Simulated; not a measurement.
Relativity along a family in space group Fm-3m

All-electron LAPW with PBEsol. Each compound is solved scalar-relativistically and non-relativistic at one fixed cell (conventional cell and sites; prototypes and MP cells are computed structures that needn't be known phases). Gaps are the smallest over the k mesh and a high-symmetry path, and those under 0.4 eV may close elsewhere:

CdSe: a = 5.75 Å, b = 5.75 Å, c = 5.75 Å; Cd 4a (0.000 0.000 0.000), Se 4b (0.500 0.000 0.000); 11×11×11 mesh, smearing 0.05 eV, MP-relaxed cell mp-1055
SnSe: a = 6.02 Å, b = 6.02 Å, c = 6.02 Å; Sn 4a (0.000 0.000 0.000), Se 4b (0.500 0.000 0.000); 11×11×11 mesh, smearing 0.05 eV, MP-relaxed cell mp-2693
HgSe: a = 5.81 Å, b = 5.81 Å, c = 5.81 Å; Hg 4a (0.000 0.000 0.000), Se 4b (0.500 0.000 0.000); 10×10×10 mesh, smearing 0.03 eV, MP-relaxed cell mp-957

| compound | largest Z | P scalar (GPa) | P non-relativistic less P scalar (GPa) | gap scalar (eV) | gap non-relativistic (eV) |
| --- | --- | --- | --- | --- | --- |
| CdSe | 48 | -3.9 | ? | none | ? |
| SnSe | 50 | -1.8 | +0.40 | none | 0.14 |
| HgSe | 80 | -4.5 | ? | none | 0.17 |

**Question.** What belongs in the row "CdSe", column "P non-relativistic less P scalar (GPa)"?

**Answer.** +1.54.

**Question.** Fill in "P non-relativistic less P scalar (GPa)" for the row "HgSe".

**Answer.** +5.24.

**Question.** Fill in "gap non-relativistic (eV)" for the row "CdSe".

**Answer.** 0.25.

Timing: 6 timed runs behind this (inputs of 2 atoms) took 11 to 55 s of wall time each (median 19 s), on one thread (processor not recorded). The program was a development build.
